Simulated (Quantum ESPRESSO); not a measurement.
# AlBW: single point with PBE

AlBW:

```
CELL_PARAMETERS angstrom
1.60298 -6.95870 0.00000
1.60298 6.95870 0.00000
0.00000 0.00000 3.10445
ATOMIC_POSITIONS crystal
W 0.90958 0.09042 0.25000
W 0.09042 0.90958 0.75000
Al 0.30014 0.69986 0.75000
Al 0.69986 0.30014 0.25000
B 0.46548 0.53452 0.75000
B 0.53452 0.46548 0.25000
```

The cell comes from a database or a generator and needn't be the stable form of this composition.

```
Program             : Quantum ESPRESSO 7.5
Task                : single point
Functional          : PBE
Potentials or basis : SSSP 1.3 efficiency PBE
Cutoff              : 748 eV
Density cutoff      : 5987 eV
k mesh              : 9 × 9 × 9
Occupations         : fermi-dirac, width 0.05 eV
Spin                : no spin polarisation
```

* Pressure: 3.8 GPa
* Largest force: 0.093 eV/Å
* Band gap on the k mesh: none (metal or under the smearing width)

Forces in eV/Å, atoms in the order of the input:
```
W    0.000  0.037  0.000
W    0.000 -0.037  0.000
Al   0.000  0.093  0.000
Al   0.000 -0.093  0.000
B    0.000 -0.075  0.000
B    0.000  0.075  0.000
```

Stress tensor (GPa, compression positive):
```
3.75 0.00 0.00
0.00 4.03 0.00
0.00 0.00 3.61
```

Levels at points of the mesh, in eV from the Fermi level:
| k point | band 18 | band 19 | band 20 | band 21 | band 22 | band 23 |
| --- | --- | --- | --- | --- | --- | --- |
| (0.00, 0.00, 0.00) | -0.65 | 0.08 | 0.38 | 1.04 | 1.13 | 2.03 |

Run time: 2.9 min on 2 MPI ranks on Arm Neoverse V1, on a shared host, peak memory 0.84 GiB a rank.

The run has no spin-orbit coupling, so splittings on W are missing.
